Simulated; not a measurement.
A run of the program is set up as follows.

Contents of input.yaml:

```yaml
crystal:
  lattice:
    - [4.684, -1.698, 0.0]
    - [4.684, 1.698, 0.0]
    - [-3.8309299028, 0.0, 6.79325968]
  atoms:
    - { symbol: Nb, position: [0.8426, 0.8426, 0.8035] }
    - { symbol: Nb, position: [0.1574, 0.1574, 0.1965] }
    - { symbol: As, position: [0.14, 0.14, 0.528] }
    - { symbol: As, position: [0.86, 0.86, 0.472] }
    - { symbol: As, position: [0.5941, 0.5941, 0.8916] }
    - { symbol: As, position: [0.4059, 0.4059, 0.1084] }
hamiltonian:
  xc: pbesol
  pseudopotentials: { kind: paw }
kpoints:
  mp_grid: { grid: [9, 9, 4] }
  band_path:
    path:
      - [[0.5, 0.5, -0.5], [0.0, 0.0, 0.0], [0.0, 0.0, 0.5]]
      - [[0.5, 0.5, 0.0], [0.0, 0.0, 0.0], [0.0, -0.5, 0.0]]
      - [[0.5, 0.0, -0.5], [0.0, 0.0, 0.0], [0.0, -0.5, 0.5]]
      - [[0.5, 0.0, 0.0], [0.0, 0.0, 0.0]]
    npoints: 14
scf:
  occupations: { method: fermi_dirac, width: 0.05 }
  n_extra_bands: 15
output:
  forces: true
  stress: true
  eigenvalues: true
  fatbands: false
```

Potentials or basis: built-in PAW.

Run with:

```console
$ dft run input.yaml --threads 2 --pin off --max-ram 5632MiB --backend cpu --events-out ev --progress --plain --runs-dir out
```

Question: Estimate the largest force.

Answer: 0.195 eV/Å.

Question: What does it give for the pressure?

Answer: -2.4 GPa.

Question: Estimate the band gap on the k mesh.

Answer: None (metal or under the smearing width).

Forces on the atoms (eV/Å):
```
Nb   0.013  0.000  0.109
Nb  -0.013  0.000 -0.109
As   0.188  0.000  0.052
As  -0.188  0.000 -0.052
As  -0.028  0.000  0.078
As   0.028  0.000 -0.078
```

Caveat: the PAW data sets come from PBE, with cores solved anew for the run's functional, which leaves a small shift of forces and pressure.

The PBEsol band structure behind this (6 atoms in its input) took 26 s of wall time on 2 threads of Arm Neoverse V2, with a peak memory of 0.69 GiB. The host was shared, and the program was a development build.
